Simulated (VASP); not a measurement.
# ZnS: band gap, by RSMBJ

ZnS, P6_3mc (no. 186), 4 atoms in the cell. LMBJ; PAW potentials Zn, S (PBE set).

| RSMBJ | Gap on the mesh (eV) |
|---|---|
| 4.0 | 3.87 |
| 5.0 | 3.87 |
| 7.0 | 3.87 |
| 10.0 | 3.87 |

Limits: The gap is that of the mesh's own k points, which can miss the band edges.

## Input of the first row

INCAR.step1:
```
SYSTEM = ZnS
PREC     = Accurate       ! precision mode
ENCUT    = 520            ! plane-wave cutoff, eV
EDIFF    = 1E-5           ! SCF threshold, eV
ISMEAR   = 0              ! smearing method
SIGMA    = 0.02           ! smearing width, eV
LREAL    = .FALSE.        ! projectors in reciprocal space
LASPH    = .TRUE.         ! aspherical terms in the spheres
GGA_COMPAT= .FALSE.      
ALGO     = Normal         ! electronic algorithm
NELM     = 150            ! most SCF steps
ISIF     = 2              ! what is computed and relaxed
LWAVE    = .TRUE.         ! write WAVECAR
LCHARG   = .FALSE.        ! write CHGCAR
GGA      = PE             ! functional
NBANDS   = 26             ! bands
KPAR     = 4             
```

INCAR.step2, as INCAR.step1 but for:
```
- EDIFF = 1E-5
- NELM = 150
- ISIF = 2
- LWAVE = .TRUE.
- GGA = PE
+ EDIFF = 1E-6
+ NELM = 300
+ ISIF = 0
+ LWAVE = .FALSE.
+ ISTART = 1
+ METAGGA = LMBJ
+ RSMBJ = 4.0
+ LMIXTAU = .TRUE.
```

KPOINTS:
```
k-points
0
Gamma
  7 7 4
```

POSCAR:
```
ZnS
1.0
    3.8110000000      0.0000000000      0.0000000000
   -1.9055000000      3.3004228138      0.0000000000
    0.0000000000      0.0000000000      6.2340000000
Zn S
2 2
Direct
    0.6666666667      0.3333333333      0.5000000000
    0.3333333333      0.6666666667      0.0000000000
    0.6666666667      0.3333333333      0.8850000000
    0.3333333333      0.6666666667      0.3850000000
```

Commands (each step's output is kept before the next begins):
```
cat potpaw_PBE.64/Zn/POTCAR potpaw_PBE.64/S/POTCAR > POTCAR
cp INCAR.step1 INCAR
mpirun -np 4 vasp_std > vasp.out
cp INCAR.step2 INCAR
mpirun -np 4 vasp_std > vasp.out
```

Changes of the last row against the first:
```
(step 2)
- RSMBJ = 4.0
+ RSMBJ = 10.0
```

VASP 6.6.1 took 110 s on 4 cores (Intel Xeon Platinum 8259CL @ 2.50GHz (Skylake/Cascade Lake)), a shared host.
